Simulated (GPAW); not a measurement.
# Ti3AlC (Pm-3m) in GPAW: convergence with k mesh

Aim: find how far k mesh must go before the results for Ti3AlC settle, at LDA. This setting moves, with any that are tied to it; all else stays.

Program: GPAW 26.7.0. These are calculated values, not measurements. Logs are shortened: lines on timing, memory, paths and dates and some standing lists are left out, and cuts for length are marked. The log counts tension as positive stress, the text compression.

## Step 1: Starting point

It takes space group Pm-3m (No. 221, cubic). The conventional cell has a = 4.170 Å, b = 4.170 Å, c = 4.170 Å, α = 90.00°, β = 90.00°, γ = 90.00°. Ti (site symmetry 4/mmm) is surrounded by 2 C at 2.08 Å. Al (site symmetry m-3m) has 12 Ti at 2.95 Å as nearest neighbours. Around C (site symmetry m-3m) lie 6 Ti at 2.08 Å.

The cell comes from a database or a generator and needn't be the stable form of this composition.

## Step 2: With k mesh 2 × 2 × 2

run.py reads:

```python
from ase.dft.bandgap import bandgap
from ase.io import read, write
from ase.units import GPa
from gpaw import GPAW, PW

atoms = read('Ti3AlC.xyz')

calc = GPAW(mode=PW(800),
            xc='LDA',
            kpts={'size': (2, 2, 2), 'gamma': True},
            occupations={'name': 'fermi-dirac', 'width': 0.05},
            nbands=41,
            convergence={'density': 1e-05, 'energy': 1e-05},
            maxiter=100,
            txt='gpaw.txt')
atoms.calc = calc
energy = atoms.get_potential_energy()
forces = atoms.get_forces()
stress = atoms.get_stress()
calc.write('gs.gpw')
write('result.traj', atoms)
print(f'Energy: {energy:.6f} eV')
print('Forces (eV/A):')
print(forces.round(4))
print('Stress (GPa):', (stress / GPa).round(3))
print('Fermi level:', round(calc.get_fermi_level(), 4), 'eV')
print(f'Gap: {bandgap(calc)[0]:.4f} eV, direct: {bandgap(calc, direct=True)[0]:.4f} eV')
```

Ti3AlC.xyz reads:

```xyz
5
Lattice="4.1699373300 0.0000000000 0.0000000000 0.0000000000 4.1699373300 0.0000000000 0.0000000000 0.0000000000 4.1699373300" Properties=species:S:1:pos:R:3 pbc="T T T"
Ti     0.0000000000      2.0849686650      2.0849686650
Ti     2.0849686650      0.0000000000      2.0849686650
Ti     2.0849686650      2.0849686650      0.0000000000
Al     0.0000000000      0.0000000000      0.0000000000
C      2.0849686650      2.0849686650      2.0849686650
```

Potentials or basis: the program's PAW data sets (release 1.2.1) made for this functional, pw.

Run with:

```sh
> OMP_NUM_THREADS=1 python run.py
```

It took 25 s on 1 thread of Arm Neoverse N1, shared host; peak memory 0.2 GiB.

What came out:

* Free energy: -39.5343 eV
* Pressure: -5.7 GPa
* Band gap on the k mesh: none (metal or under the smearing width)

## Step 3: With k mesh 3 × 3 × 3

run.py: that of step 2 with these lines changed.

```diff
@@ -9,3 +9,3 @@
             xc='LDA',
-            kpts={'size': (2, 2, 2), 'gamma': True},
+            kpts={'size': (3, 3, 3), 'gamma': True},
             occupations={'name': 'fermi-dirac', 'width': 0.05},
```

Ti3AlC.xyz is that of step 2.

Potentials or basis: the program's PAW data sets (release 1.2.1) made for this functional, pw.

Run with:

```sh
> OMP_NUM_THREADS=1 python run.py
```

Wall time 24 s (1 thread of Arm Neoverse N1, shared host); peak memory 0.2 GiB.

What came out:

| Quantity | Value |
| --- | --- |
| Free energy | -39.9391 eV |
| Pressure | -6.9 GPa |
| Band gap on the k mesh | none (metal or under the smearing width) |

## Step 4: With k mesh 4 × 4 × 4

run.py: that of step 3 with these lines changed.

```diff
@@ -9,3 +9,3 @@
             xc='LDA',
-            kpts={'size': (3, 3, 3), 'gamma': True},
+            kpts={'size': (4, 4, 4), 'gamma': True},
             occupations={'name': 'fermi-dirac', 'width': 0.05},
```

Ti3AlC.xyz is that of step 3.

Run with:

```sh
> OMP_NUM_THREADS=1 python run.py
```

Run time: 52 s. Hardware: 1 thread of Arm Neoverse N1, shared host; peak memory 0.22 GiB.

It converged, with:

```
Free energy            : -39.9469 eV
Pressure               : -6.9 GPa
Band gap on the k mesh : none (metal or under the smearing width)
```

## Step 5: With k mesh 5 × 5 × 5

run.py: that of step 4 with these lines changed.

```diff
@@ -9,3 +9,3 @@
             xc='LDA',
-            kpts={'size': (4, 4, 4), 'gamma': True},
+            kpts={'size': (5, 5, 5), 'gamma': True},
             occupations={'name': 'fermi-dirac', 'width': 0.05},
```

Ti3AlC.xyz is that of step 4.

Run with:

```sh
> OMP_NUM_THREADS=1 python run.py
```

Run time: 52 s. Hardware: 1 thread of Arm Neoverse N1, shared host; peak memory 0.22 GiB.

Results (log left out):

```yaml
Free_energy: -39.9568 eV
Pressure: -7.0 GPa
Band_gap_on_the_k_mesh: none (metal or under the smearing width)
```

## Step 6: With k mesh 6 × 6 × 6

run.py: that of step 5 with these lines changed.

```diff
@@ -9,3 +9,3 @@
             xc='LDA',
-            kpts={'size': (5, 5, 5), 'gamma': True},
+            kpts={'size': (6, 6, 6), 'gamma': True},
             occupations={'name': 'fermi-dirac', 'width': 0.05},
```

Ti3AlC.xyz is that of step 5.

Potentials or basis: the program's PAW data sets (release 1.2.1) made for this functional, pw.

Run with:

```sh
> OMP_NUM_THREADS=1 python run.py
```

Wall time 99 s (1 thread of Arm Neoverse N1, shared host); peak memory 0.25 GiB.

It converged, with:

```
Free energy            : -39.9598 eV
Pressure               : -7.0 GPa
Band gap on the k mesh : none (metal or under the smearing width)
```

## Step 7: With k mesh 7 × 7 × 7

run.py: that of step 6 with these lines changed.

```diff
@@ -9,3 +9,3 @@
             xc='LDA',
-            kpts={'size': (6, 6, 6), 'gamma': True},
+            kpts={'size': (7, 7, 7), 'gamma': True},
             occupations={'name': 'fermi-dirac', 'width': 0.05},
```

Ti3AlC.xyz is that of step 6.

Run with:

```sh
> OMP_NUM_THREADS=1 python run.py
```

It took 99 s on 1 thread of Arm Neoverse N1, shared host; peak memory 0.25 GiB.

Results (log left out):

```yaml
Free_energy: -39.9577 eV
Pressure: -7.0 GPa
Band_gap_on_the_k_mesh: none (metal or under the smearing width)
```

## Step 8: With k mesh 9 × 9 × 9

run.py: that of step 7 with these lines changed.

```diff
@@ -9,3 +9,3 @@
             xc='LDA',
-            kpts={'size': (7, 7, 7), 'gamma': True},
+            kpts={'size': (9, 9, 9), 'gamma': True},
             occupations={'name': 'fermi-dirac', 'width': 0.05},
```

Ti3AlC.xyz is that of step 7.

Potentials or basis: the program's PAW data sets (release 1.2.1) made for this functional, pw.

Run with:

```sh
> OMP_NUM_THREADS=1 python run.py
```

gpaw.txt:

```text
__  _  _
 | _ |_)|_||  |
 |__||  | ||/\| - 26.7.0

Input parameters:
  mode=PW(ecut=800.0),
  convergence={'density': 1e-05, 'energy': 1e-05},
  kpts=MonkhorstPack(size=(9, 9, 9), gamma=True),
  maxiter=100,
  nbands=41,
  occupations=Occupations(name='fermi-dirac', width=0.05),
  xc=XC(name='LDA')

Diagonalizing LCAO Hamiltonian
Converting LCAO to pw mode
    .---------.
   /|         |
  / |         |
 *  |         |
 | Ti  C      |
 |  .---------.
 | /  Tii    /
 |/         /
 Al--------*

Atoms  # Å, Bohr magnetons
|   | symbol |        x |        y |        z |    initial magnetic moments |
|---|--------|----------|----------|----------|-----------------------------|
| 0 |     Ti | 0.000000 | 2.084969 | 2.084969 | ( 0.0000,  0.0000,  0.0000) |
| 1 |     Ti | 2.084969 | 0.000000 | 2.084969 | ( 0.0000,  0.0000,  0.0000) |
| 2 |     Ti | 2.084969 | 2.084969 | 0.000000 | ( 0.0000,  0.0000,  0.0000) |
| 3 |     Al | 0.000000 | 0.000000 | 0.000000 | ( 0.0000,  0.0000,  0.0000) |
| 4 |      C | 2.084969 | 2.084969 | 2.084969 | ( 0.0000,  0.0000,  0.0000) |

Unit cell  # Å
| periodic |        x |        y |        z |  lengths |    angles |
|----------|----------|----------|----------|----------|-----------|
|      yes | 4.169937 | 0.000000 | 0.000000 | 4.169937 | 90.000000 |
|      yes | 0.000000 | 4.169937 | 0.000000 | 4.169937 | 90.000000 |
|      yes | 0.000000 | 0.000000 | 4.169937 | 4.169937 | 90.000000 |

Number of symmetries: 48
Symmetry operations  # r_c * U_cc + t_c -> r_c
|    | kind |            matrix            |
|----|------|------------------------------|
|  0 |  E   |  1, 0, 0,  0, 1, 0,  0, 0, 1 |
|  1 |  σ   |  1, 0, 0,  0, 1, 0,  0, 0,-1 |
|  2 |  σ   |  1, 0, 0,  0, 0, 1,  0, 1, 0 |
|  3 |  C4  |  1, 0, 0,  0, 0, 1,  0,-1, 0 |
|  4 |  C4  |  1, 0, 0,  0, 0,-1,  0, 1, 0 |
|  5 |  σ   |  1, 0, 0,  0, 0,-1,  0,-1, 0 |
|  6 |  σ   |  1, 0, 0,  0,-1, 0,  0, 0, 1 |
|  7 |  C2  |  1, 0, 0,  0,-1, 0,  0, 0,-1 |
|  8 |  σ   |  0, 1, 0,  1, 0, 0,  0, 0, 1 |
|  9 |  C2  |  0, 1, 0,  1, 0, 0,  0, 0,-1 |
| 10 |  C3  |  0, 1, 0,  0, 0, 1,  1, 0, 0 |
| 11 |  S6  |  0, 1, 0,  0, 0, 1, -1, 0, 0 |
| 12 |  S6  |  0, 1, 0,  0, 0,-1,  1, 0, 0 |
| 13 |  C3  |  0, 1, 0,  0, 0,-1, -1, 0, 0 |
| 14 |  C4  |  0, 1, 0, -1, 0, 0,  0, 0, 1 |
| 15 |  S4  |  0, 1, 0, -1, 0, 0,  0, 0,-1 |
| 16 |  C3  |  0, 0, 1,  1, 0, 0,  0, 1, 0 |
| 17 |  S6  |  0, 0, 1,  1, 0, 0,  0,-1, 0 |
| 18 |  σ   |  0, 0, 1,  0, 1, 0,  1, 0, 0 |
| 19 |  C4  |  0, 0, 1,  0, 1, 0, -1, 0, 0 |
| 20 |  C2  |  0, 0, 1,  0,-1, 0,  1, 0, 0 |
| 21 |  S4  |  0, 0, 1,  0,-1, 0, -1, 0, 0 |
| 22 |  S6  |  0, 0, 1, -1, 0, 0,  0, 1, 0 |
| 23 |  C3  |  0, 0, 1, -1, 0, 0,  0,-1, 0 |
| 24 |  S6  |  0, 0,-1,  1, 0, 0,  0, 1, 0 |
| 25 |  C3  |  0, 0,-1,  1, 0, 0,  0,-1, 0 |
| 26 |  C4  |  0, 0,-1,  0, 1, 0,  1, 0, 0 |
| 27 |  σ   |  0, 0,-1,  0, 1, 0, -1, 0, 0 |
| 28 |  S4  |  0, 0,-1,  0,-1, 0,  1, 0, 0 |
| 29 |  C2  |  0, 0,-1,  0,-1, 0, -1, 0, 0 |
| 30 |  C3  |  0, 0,-1, -1, 0, 0,  0, 1, 0 |
| 31 |  S6  |  0, 0,-1, -1, 0, 0,  0,-1, 0 |
| 32 |  C4  |  0,-1, 0,  1, 0, 0,  0, 0, 1 |
| 33 |  S4  |  0,-1, 0,  1, 0, 0,  0, 0,-1 |
| 34 |  S6  |  0,-1, 0,  0, 0, 1,  1, 0, 0 |
| 35 |  C3  |  0,-1, 0,  0, 0, 1, -1, 0, 0 |
| 36 |  C3  |  0,-1, 0,  0, 0,-1,  1, 0, 0 |
| 37 |  S6  |  0,-1, 0,  0, 0,-1, -1, 0, 0 |
| 38 |  σ   |  0,-1, 0, -1, 0, 0,  0, 0, 1 |
| 39 |  C2  |  0,-1, 0, -1, 0, 0,  0, 0,-1 |
| 40 |  σ   | -1, 0, 0,  0, 1, 0,  0, 0, 1 |
| 41 |  C2  | -1, 0, 0,  0, 1, 0,  0, 0,-1 |
| 42 |  C2  | -1, 0, 0,  0, 0, 1,  0, 1, 0 |
| 43 |  S4  | -1, 0, 0,  0, 0, 1,  0,-1, 0 |
| 44 |  S4  | -1, 0, 0,  0, 0,-1,  0, 1, 0 |
| 45 |  C2  | -1, 0, 0,  0, 0,-1,  0,-1, 0 |
| 46 |  C2  | -1, 0, 0,  0,-1, 0,  0, 0, 1 |
| 47 |  i   | -1, 0, 0,  0,-1, 0,  0, 0,-1 |

BZ-sampling:
  Number of BZ points: 729
  Number of IBZ points: 35

  Monkhorst-Pack size: [9, 9, 9]
[... 78 lines left out ...]
      filter: 1.91  # [Å]
      core: 2.36  # [Å]
    projectors
    | kind |    occ | energy [eV] | rcut [Å] |
    |------|--------|-------------|----------|
    |   3s |  2.000 |      -7.830 |    1.085 |
    |   3p |  1.000 |      -2.783 |    1.085 |
    |    s |        |      19.382 |    1.085 |
    |    p |        |      24.428 |    1.085 |
    |    d |        |       0.000 |    1.085 |

    Using partial waves for Al as LCAO basis

  C:
    name:    Carbon
    Z:       6.0
    valence: 4
    core:    2
    charge:  0.0  # [|e|]
    compensation charges:
      type: gauss
      rc: 0.20  # [Å]
      lmax: 2
    cutoffs:
      filter: 1.14  # [Å]
      core: 1.14  # [Å]
    projectors
    | kind |    occ | energy [eV] | rcut [Å] |
    |------|--------|-------------|----------|
    |   2s |  2.000 |     -13.639 |    0.635 |
    |   2p |  2.000 |      -5.414 |    0.635 |
    |    s |        |      13.573 |    0.635 |
    |    p |        |      21.797 |    0.635 |
    |    d |        |       0.000 |    0.635 |

    Using partial waves for C as LCAO basis

Reference energy: -77119.071023  # eV

eigensolver:
  PPCG
  Converge bands: occupied
  niter=2

density mixing:
  MSR1-Mixer
  Pratt-step length: 0.05
  Maximum mixing coefficient: 0.75
  Old densities: 10
  SVD Regularization: 0.005
  Good broyden scale: 1.0
  Trust region scale: 1.0
  Backstep threshold: 4.0
  History deletion threshold: 6.0
  Fourier metric: weight=20.0, sigma=0.015

occupation numbers:
  Fermi-Dirac:
    width: 0.0500  # eV

poisson solver:
  ecut: 6400.0  # eV

xc functional:
  name: None

convergence criteria:
[... 6 lines left out ...]
|iter     | |      energy | eigst |  dens |
|---------|-|-------------|-------|-------|
|iter:   1| |  -44.072506 | +0.24 |       |
|iter:   2| |  -42.760940 | -1.75 | -1.05 |
|iter:   3| |  -40.018623 | -0.66 | -1.11 |
|iter:   4| |  -39.939027 | -2.14 | -1.67 |
|iter:   5| |  -39.943694 | -2.98 | -1.94 |
|iter:   6| |  -39.946797 | -3.49 | -2.28 |
|iter:   7| |  -39.946729 | -4.25 | -2.96 |
|iter:   8| |  -39.946699c| -5.38 | -3.40 |
|iter:   9| |  -39.946701c| -6.90 | -4.18 |
|iter:  10| |  -39.946701c| -7.50c| -4.91 |
|iter:  11| |  -39.946701c| -8.22c| -5.65c|

Converged in 11 steps
Energy contributions relative to reference atoms: (reference = -77119.071023)

Energy contributions:
  Kinetic:          32.425869
  Coulomb:         -31.562758
  Zero:             -0.000062
  External:          0.000000
  Xc:              -40.797788
  Entropy:          -0.023924
  Spinorbit:         0.000000
  ----------------------------
  Free energy:     -39.958663
  Extrapolated:    -39.946701

dipole moment: (-20.506949, -20.506949, -20.506949)  # |e|*Ang

Fermi level: 8.323
Eigenvalues  # (at kpt = [0.000, 0.000, 0.000])
| band index |      eig [eV] | occ [0-2] |
|------------|---------------|-----------|
|          0 |       -48.005 |     2.000 |
|        ... |               |           |
|         14 |         6.468 |     2.000 |
|         15 |         6.468 |     2.000 |
|         16 |         6.468 |     2.000 |
|         17 |         6.542 |     2.000 |
|         18 |         6.542 |     2.000 |
|         19 |         6.810 |     2.000 |
[... 8 lines left out ...]
|         28 |        10.739 |     0.000 |
|         29 |        10.739 |     0.000 |
|        ... |               |           |
|         40 |        21.364 |     0.000 |

No gap
No difference between direct/indirect transitions

Forces  # eV/Ang
|        x |        y |        z |
|----------|----------|----------|
|  0.00000 |  0.00000 |  0.00000 |  # Ti   0
|  0.00000 | -0.00000 |  0.00000 |  # Ti   1
|  0.00000 |  0.00000 | -0.00000 |  # Ti   2
| -0.00000 |  0.00000 |  0.00000 |  # Al   3
|  0.00000 |  0.00000 |  0.00000 |  # C    4

Stress tensor  # eV/Ang^3
|         x |         y |        z |
|-----------|-----------|----------|
|  0.043661 | -0.000000 | 0.000000 |
| -0.000000 |  0.043661 | 0.000000 |
|  0.000000 |  0.000000 | 0.043661 |

# Writing to gs.gpw (mode='')
```

stdout:

```text
Energy: -39.946701 eV
Forces (eV/A):
[[ 0.  0.  0.]
 [ 0. -0.  0.]
 [ 0.  0. -0.]
 [-0.  0.  0.]
 [ 0.  0.  0.]]
Stress (GPa): [ 6.995  6.995  6.995  0.     0.    -0.   ]
Fermi level: 8.3231 eV
Gap: 0.0000 eV, direct: 0.0000 eV
```

It took 2.8 min on 1 thread of Arm Neoverse N1, shared host; peak memory 0.29 GiB.

Results:

```
Free energy            : -39.9587 eV
Pressure               : -7.0 GPa
Band gap on the k mesh : none (metal or under the smearing width)
```

## Step 9: Summary

```tsv
k mesh	energy less the tightest run, at zero smearing (meV/atom)	pressure (GPa)	SCF cycles	CPU time (s)	peak memory (GiB)
2 × 2 × 2	90.13	-5.70	11	25	0.2
3 × 3 × 3	4.98	-6.90	11	24	0.2
4 × 4 × 4	3.03	-6.92	11	52	0.22
5 × 5 × 5	0.88	-6.98	11	52	0.22
6 × 6 × 6	-0.26	-6.99	11	99	0.25
7 × 7 × 7	0.25	-7.00	11	99	0.25
9 × 9 × 9	0.00	-7.00	11	170	0.29
```

Against the tightest run, the energy stays within 1 meV/atom from 5 × 5 × 5 on; the pressure stays within 0.1 GPa from 3 × 3 × 3 on. Meshes of other sizes hit other points, so gaps and Fermi surfaces needn't settle smoothly. The tightest run that finished is the yardstick and may itself not be fully converged.
